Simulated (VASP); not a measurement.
# NbH2 (Fm-3m) in VASP: notebook

The runs below take NbH2 through single point, relaxation of cell and atoms, with PBE.

All numbers are computed with VASP 6.6.1; they aren't measurements. Logs are shortened: lines on timing, memory, paths and dates and some standing lists are left out, and cuts for length are marked.

## Step 1: The crystal as given

Symmetry: Fm-3m, No. 225, cubic system. Conventional cell: a = 4.560 Å, b = 4.560 Å, c = 4.560 Å, α = 90.00°, β = 90.00°, γ = 90.00°. Around Nb (site symmetry m-3m) lie 8 H at 1.97 Å. H (site symmetry -43m) has 4 Nb at 1.97 Å as nearest neighbours.

The cell comes from a database or a generator and needn't be the stable form of this composition.

## Step 2: Single point, PBE

INCAR

```
SYSTEM = NbH2
PREC = Accurate
ENCUT = 520
EDIFF = 1E-6
ISMEAR = 0
SIGMA = 0.1
LREAL = .False.
LASPH = .True.
NELM = 80
ALGO = Fast
ISIF = 2
LWAVE = .False.
LCHARG = .True.
GGA = PE
LELF = .True.
LVHAR = .True.
NBANDS = 14
```

KPOINTS

```
Automatic mesh
0
Gamma
  18 18 18
  0 0 0
```

POSCAR

```
NbH2
1.0
    0.0000000000      2.2800525258      2.2800525258
    2.2800525258      0.0000000000      2.2800525258
    2.2800525258      2.2800525258      0.0000000000
Nb H
1 2
Direct
    0.0000000000      0.0000000000      0.0000000000
    0.2500000000      0.2500000000      0.2500000000
    0.7500000000      0.7500000000      0.7500000000
```

Potentials or basis: VASP PAW PBE potentials, release 64 (Nb_sv, H).

On the command line:

```sh
cat potpaw_PBE.64/Nb_sv/POTCAR potpaw_PBE.64/H/POTCAR > POTCAR
mpirun -np 1 vasp_std > vasp.out
```

OUTCAR:

```text
SYSTEM = NbH2
   PREC = Accurate
   ENCUT = 520
   EDIFF = 1E-6
   ISMEAR = 0
   LREAL = .False.
   LASPH = .True.
   NELM = 80
   ISIF = 2
   GGA = PE

 ion  position               nearest neighbor table
   1  0.000  0.000  0.000-
   2  0.250  0.250  0.250-
   3  0.750  0.750  0.750-

  LATTYP: Found a face centered cubic cell.
 ALAT       =     4.5601050516

  Lattice vectors:

 A1 = (   0.0000000000,   2.2800525258,   2.2800525258)
 A2 = (   2.2800525258,   0.0000000000,   2.2800525258)
 A3 = (   2.2800525258,   2.2800525258,   0.0000000000)

Analysis of symmetry for initial positions (statically):
=====================================================================
 Subroutine PRICEL returns:
 Original cell was already a primitive cell.

 Routine SETGRP: Setting up the symmetry group for a
 face centered cubic supercell.

 Subroutine GETGRP returns: Found 48 space group operations
 (whereof 48 operations were pure point group operations)
 out of a pool of 48 trial point group operations.

The static configuration has the point symmetry O_h .

Analysis of symmetry for dynamics (positions and initial velocities):
=====================================================================
 Subroutine PRICEL returns:
 Original cell was already a primitive cell.

 Routine SETGRP: Setting up the symmetry group for a
 face centered cubic supercell.

 Subroutine GETGRP returns: Found 48 space group operations
 (whereof 48 operations were pure point group operations)
 out of a pool of 48 trial point group operations.

The dynamic configuration has the point symmetry O_h .

 Subroutine INISYM returns: Found 48 space group operations
 (whereof 48 operations are pure point group operations),
 and found     1 'primitive' translations

----------------------------------------------------------------------------------------

                                     Primitive cell

  volume of cell :      23.7063

  direct lattice vectors                    reciprocal lattice vectors
     0.000000000  2.280052526  2.280052526    -0.219293194  0.219293194  0.219293194
     2.280052526  0.000000000  2.280052526     0.219293194 -0.219293194  0.219293194
     2.280052526  2.280052526  0.000000000     0.219293194  0.219293194 -0.219293194

  length of vectors
     3.224481205  3.224481205  3.224481205     0.379826953  0.379826953  0.379826953

  position of ions in fractional coordinates (direct lattice)
     0.000000000  0.000000000  0.000000000
     0.250000000  0.250000000  0.250000000
     0.750000000  0.750000000  0.750000000

  ion indices of the primitive-cell ions
[... 91 lines left out ...]
   ISMEAR =     0;   SIGMA  =   0.10  broadening in eV -4-tet -1-fermi 0-gaus
   EFERMI_NEDOS =   21; number of points for ismear=-14 and -15
   IALGO  =     68    algorithm
   IMIX   =      4    mixing-type and parameters
     AMIX     =   0.40;   BMIX     =  1.00
     AMIX_MAG =   1.60;   BMIX_MAG =  1.00
  volume/ion in A,a.u.               =       7.90        53.33
  Fermi-wavevector in a.u.,A,eV,Ry     =   1.405455  2.655926 26.875654  1.975305
  Thomas-Fermi vector in A             =   2.527915
   LORBIT       =      0    0 simple, 1 ext, 2 COOP (PROOUT), +10 PAW based schemes
   GGA     = PE    functional components
   LHFCALC =     F    Hartree Fock is set to
   AEXX    =    0.0000 exact exchange contribution
   IVDW    =     0    specifies the selected vdW correction
   LEPSILON=     F    determine dielectric tensor
   LRPA    =     F    only Hartree local field effects (RPA)
 non-spin polarized calculation
 RMM-DIIS sequential band-by-band and
 Gauss-broadening in eV      SIGMA  =   0.10
  energy-cutoff  :      520.00
  volume of cell :       23.71
 maximum number of plane-waves:       650
   NGX = 11   NGY = 11   NGZ = 11

 number of electron      15.0000000 magnetization

 Free energy of the ion-electron system (eV)
  ---------------------------------------------------
  ext. energy  EPLUGINS =         0.00000000
  ---------------------------------------------------
  free energy    TOTEN  =       -17.72549891 eV

  energy without entropy =      -17.72052148  energy(sigma->0) =      -17.72301019

 E-fermi :   9.9971     XC(G=0): -12.0298

 val. band max:        9.9840602211   @ k =  -0.3889   0.2778   0.1111
 cond. band min:      10.0020406919   @ k =   0.2778   0.2222   0.0000
 fundamental gap:      0.0179804708
 Fermi energy:         9.9971464108

 k-point     1 :       0.0000    0.0000    0.0000
  band No.  band energies     occupation
      1     -45.4450      2.00000
      2     -21.2131      2.00000
      3     -21.2131      2.00000
      4     -21.2131      2.00000
      5      -0.7211      2.00000
      6       8.6479      2.00000
      7       8.6479      2.00000
      8       8.6479      2.00000
      9       8.7600      2.00000
     10      11.2493      0.00000
     11      11.2493      0.00000
     12      22.1938      0.00000
     13      23.3704      0.00000
     14      23.3704      0.00000
[... 377 lines left out ...]
      1     -45.4035      2.00000
      2     -21.5463      2.00000
      3     -21.2754      2.00000
      4     -21.2474      2.00000
      5       0.6825      2.00000
      6       4.9234      2.00000
      7       9.0480      2.00000
      8       9.1562      2.00000
      9      10.8348      0.00000
     10      11.4608      0.00000
     11      14.1496      0.00000
     12      18.4737      0.00000
     13      22.6937      0.00000
     14      25.0546      0.00000

 [... further k-points ...]

------------------------ aborting loop because EDIFF is reached ----------------------------------------

  FORCE on cell =-STRESS in cart. coord.  units (eV):
  Direction    XX          YY          ZZ          XY          YZ          ZX
  --------------------------------------------------------------------------------------
  -------------------------------------------------------------------------------------
  Total       -0.0720387     -0.0720387     -0.0720387      0.0000000      0.0000000      0.0000000
  in kB       -4.8686887     -4.8686887     -4.8686887      0.0000000      0.0000000      0.0000000
  external PRESSURE =      -4.8686887 kB  Pullay stress =       0.0000000 kB

 VOLUME and BASIS-vectors are now :
 -----------------------------------------------------------------------------
  energy-cutoff  :      520.00
  volume of cell :       23.71
      direct lattice vectors                 reciprocal lattice vectors
     0.000000000  2.280052526  2.280052526    -0.219293194  0.219293194  0.219293194
     2.280052526  0.000000000  2.280052526     0.219293194 -0.219293194  0.219293194
     2.280052526  2.280052526  0.000000000     0.219293194  0.219293194 -0.219293194

 POSITION                                       TOTAL-FORCE (eV/Angst)
 -----------------------------------------------------------------------------------
      0.00000      0.00000      0.00000         0.000000      0.000000     -0.000000
      1.14003      1.14003      1.14003         0.000000      0.000000      0.000000
      3.42008      3.42008      3.42008        -0.000000     -0.000000     -0.000000
 -----------------------------------------------------------------------------------
    total drift:                               -0.000000      0.000000      0.000000

  FREE ENERGIE OF THE ION-ELECTRON SYSTEM (eV)
  ---------------------------------------------------
  free  energy   TOTEN  =       -17.7254989070 eV

  energy  without entropy=      -17.7205214788  energy(sigma->0) =      -17.72301019
```

OSZICAR:

```text
N       E                     dE             d eps       ncg     rms          rms(c)
DAV:   1     0.120626823935E+03    0.12063E+03   -0.78610E+03  5476   0.105E+03
DAV:   2    -0.142408854239E+02   -0.13487E+03   -0.12739E+03  6474   0.371E+02
DAV:   3    -0.188979162960E+02   -0.46570E+01   -0.44673E+01  7970   0.613E+01
DAV:   4    -0.191487591599E+02   -0.25084E+00   -0.25011E+00  7400   0.129E+01
DAV:   5    -0.191541619193E+02   -0.54028E-02   -0.54020E-02  7692   0.179E+00    0.928E+00
RMM:   6    -0.178609930418E+02    0.12932E+01   -0.12551E+00  6496   0.969E+00    0.278E+00
RMM:   7    -0.177164070861E+02    0.14459E+00   -0.77503E-01  7070   0.564E+00    0.713E-01
RMM:   8    -0.177204329615E+02   -0.40259E-02   -0.99898E-02  7670   0.284E+00    0.456E-01
RMM:   9    -0.177241536495E+02   -0.37207E-02   -0.30160E-02  8290   0.139E+00    0.266E-01
RMM:  10    -0.177253043668E+02   -0.11507E-02   -0.12755E-02  8353   0.911E-01    0.196E-01
RMM:  11    -0.177254639941E+02   -0.15963E-03   -0.32094E-03  9257   0.431E-01    0.138E-01
RMM:  12    -0.177255049936E+02   -0.40999E-04   -0.10180E-03  9291   0.217E-01    0.101E-01
RMM:  13    -0.177254843774E+02    0.20616E-04   -0.53601E-04  8234   0.226E-01    0.585E-02
RMM:  14    -0.177254853861E+02   -0.10087E-05   -0.15658E-04  8723   0.965E-02    0.180E-02
RMM:  15    -0.177254927062E+02   -0.73201E-05   -0.52974E-05  8622   0.449E-02    0.137E-02
RMM:  16    -0.177254967328E+02   -0.40266E-05   -0.25004E-05  7834   0.334E-02    0.396E-03
RMM:  17    -0.177254981132E+02   -0.13804E-05   -0.11171E-05  6700   0.187E-02    0.462E-03
RMM:  18    -0.177254989070E+02   -0.79383E-06   -0.54762E-06  6069   0.116E-02
   1 F= -.17725499E+02 E0= -.17723010E+02  d E =-.497743E-02
```

stdout:

```text
POSCAR found type information on POSCAR NbH
 POSCAR found :  2 types and       3 ions
 scaLAPACK will be used
 LDA part: xc-table for (Slater+PW92), standard interpolation
 POSCAR, INCAR and KPOINTS ok, starting setup
 FFT: planning ... GRIDC
 FFT: planning ... GRID_SOFT
 FFT: planning ... GRID
 WAVECAR not read
 entering main loop
WARNING in EDDRMM: call to ZHEGV failed, returncode =   6  3     12
WARNING in EDDRMM: call to ZHEGV failed, returncode =   6  3      9
WARNING in EDDRMM: call to ZHEGV failed, returncode =   6  3      9
WARNING in EDDRMM: call to ZHEGV failed, returncode =   8  4     11
```

It took 2.8 min on 1 thread of AMD EPYC, shared host; peak memory 0.15 GiB.

Results:

| Item | Value |
| --- | --- |
| Free energy | -17.7255 eV |
| Pressure | -0.5 GPa |
| Band gap on the k mesh | none (metal or under the smearing width) |

Levels at points of the mesh, in eV from the Fermi level:
| k point | band 5 | band 6 | band 7 | band 8 | band 9 | band 10 | band 11 | band 12 |
| --- | --- | --- | --- | --- | --- | --- | --- | --- |
| (0.00, 0.00, 0.00) | -10.72 | -1.35 | -1.35 | -1.35 | -1.24 | 1.25 | 1.25 | 12.20 |
| (0.50, 0.00, 0.00) | -8.42 | -5.00 | -1.20 | -1.20 | 2.62 | 2.62 | 5.07 | 6.12 |
| (0.50, 0.50, 0.00) | -7.56 | -5.08 | -4.33 | 2.79 | 2.86 | 2.86 | 7.13 | 7.13 |

## Step 3: Relaxation of cell and atoms, PBE

This run uses another cell than the first one, of 7.95 Å³/atom, 1.006 times its volume.

INCAR

```
SYSTEM = NbH2
PREC = Accurate
ENCUT = 600
EDIFF = 1E-6
ISMEAR = 0
SIGMA = 0.1
LREAL = .False.
LASPH = .True.
NELM = 80
ALGO = Normal
ISIF = 3
LWAVE = .False.
LCHARG = .False.
GGA = PE
IBRION = 2
NSW = 100
EDIFFG = -0.01
```

KPOINTS

```
regular mesh
0
Gamma
  18 18 18
  0 0 0
```

POSCAR

```
NbH2
1.0
    0.0000000000      2.2845583000      2.2845583000
    2.2845583000      0.0000000000      2.2845583000
    2.2845583000      2.2845583000      0.0000000000
Nb H
1 2
Direct
    0.0000000000      0.0000000000      0.0000000000
    0.2500000000      0.2500000000      0.2500000000
    0.7500000000      0.7500000000      0.7500000000
```

Potentials or basis: VASP PAW PBE potentials, release 64 (Nb_sv, H).

On the command line:

```sh
cat potpaw_PBE.64/Nb_sv/POTCAR potpaw_PBE.64/H/POTCAR > POTCAR
mpirun -np 1 vasp_std > vasp.out
```

Wall time 4.6 min (1 thread of AMD EPYC, shared host); peak memory 0.18 GiB.

It converged, with:

```yaml
Free_energy: -17.7268 eV
Relaxed_volume: 7.88 Å³/atom
Relaxed_cell: a = 3.222 Å, b = 3.222 Å, c = 3.222 Å, α = 60.00°, β = 60.00°, γ = 60.00°
Space_group_after_relaxing_to_0.05_Å: Fm-3m (No. 225)
Energy_gained_by_relaxing: 0.3 meV/atom
Ionic_steps: 3
Pressure_after_relaxing: 0.0 GPa
Band_gap_on_the_k_mesh: none (metal or under the smearing width)
```

Step by step:
| step | energy change (eV) | largest force (eV/Å) | pressure (GPa) | volume (Å³) |
| --- | --- | --- | --- | --- |
| 1 | 0.0000 | 0.0000 | -1.43 | 23.85 |
| 2 | -0.0008 | 0.0000 | 0.39 | 23.60 |
| 3 | -0.0009 | 0.0000 | -0.01 | 23.65 |

Final structure:
```
Nb H
1.0
     0.00000    2.27840    2.27840
     2.27840    0.00000    2.27840
     2.27840    2.27840    0.00000
Nb H
1 2
Cartesian
  0.0000 0.0000 0.0000
  1.1392 1.1392 1.1392
  3.4176 3.4176 3.4176
```

Levels at points of the mesh, in eV from the Fermi level:
```csv
k point,band 5,band 6,band 7,band 8,band 9,band 10,band 11
"(0.00, 0.00, 0.00)",-10.73,-1.35,-1.35,-1.35,-1.24,1.26,1.26
"(0.50, 0.00, 0.00)",-8.43,-5.00,-1.21,-1.21,2.63,2.63,5.07
"(0.50, 0.50, 0.00)",-7.57,-5.08,-4.34,2.80,2.87,2.87,7.15
```

## Step 4: Single point, PBE

This run uses another cell than the first one, of 7.95 Å³/atom, 1.006 times its volume.

INCAR

```
SYSTEM = NbH2
ALGO = Fast
EDIFF = 1E-6
ENCUT = 520
GGA = PE
ISIF = 2
ISMEAR = 0
LASPH = .True.
LCHARG = .False.
LREAL = .False.
LWAVE = .False.
NBANDS = 14
NELM = 80
PREC = Accurate
SIGMA = 0.1
```

KPOINTS

```
k-points
0
Gamma
  6 6 6
  0 0 0
```

POSCAR is that of step 3.

On the command line:

```sh
cat potpaw_PBE.64/Nb_sv/POTCAR potpaw_PBE.64/H/POTCAR > POTCAR
mpirun -np 1 vasp_std > vasp.out
```

It took 20 s on 1 thread of AMD EPYC, shared host; peak memory 0.1 GiB.

The run converged. Its results:

```yaml
Free_energy: -17.7588 eV
Pressure: -1.8 GPa
Band_gap_on_the_k_mesh: none (metal or under the smearing width)
```

Levels at points of the mesh, in eV from the Fermi level:
| k point | band 6 | band 7 | band 8 | band 9 | band 10 | band 11 |
| --- | --- | --- | --- | --- | --- | --- |
| (0.00, 0.00, 0.00) | -1.09 | -1.09 | -1.09 | -0.97 | 1.49 | 1.49 |
| (0.50, 0.00, 0.00) | -4.75 | -0.95 | -0.95 | 2.85 | 2.85 | 5.32 |
| (0.50, 0.50, 0.00) | -4.83 | -4.06 | 3.01 | 3.08 | 3.08 | 7.35 |

Caveat: the k mesh is coarse (spacing up to 0.40 Å⁻¹), so the values aren't converged.

## Step 5: Overview

```tsv
task	cell	k mesh	cutoff (eV)	mesh quality	gap on the mesh (eV)	pressure (GPa)
single point	Fm-3m, 7.9 Å³/atom	18 × 18 × 18	520	not flagged	none	-0.5
relaxation of cell and atoms	relaxed	18 × 18 × 18	600	not flagged	none	0.0
single point	Fm-3m, 7.95 Å³/atom	6 × 6 × 6	520	coarse	none	-1.8
```

Alike in all rows: level PBE; potentials or basis VASP PAW PBE potentials, release 64 (Nb_sv, H); no spin polarisation; smearing gaussian 0.1 eV.

Caveats: some runs use coarse meshes.

Total energies depend on the potentials used, so only differences within one code and one set of settings carry meaning.
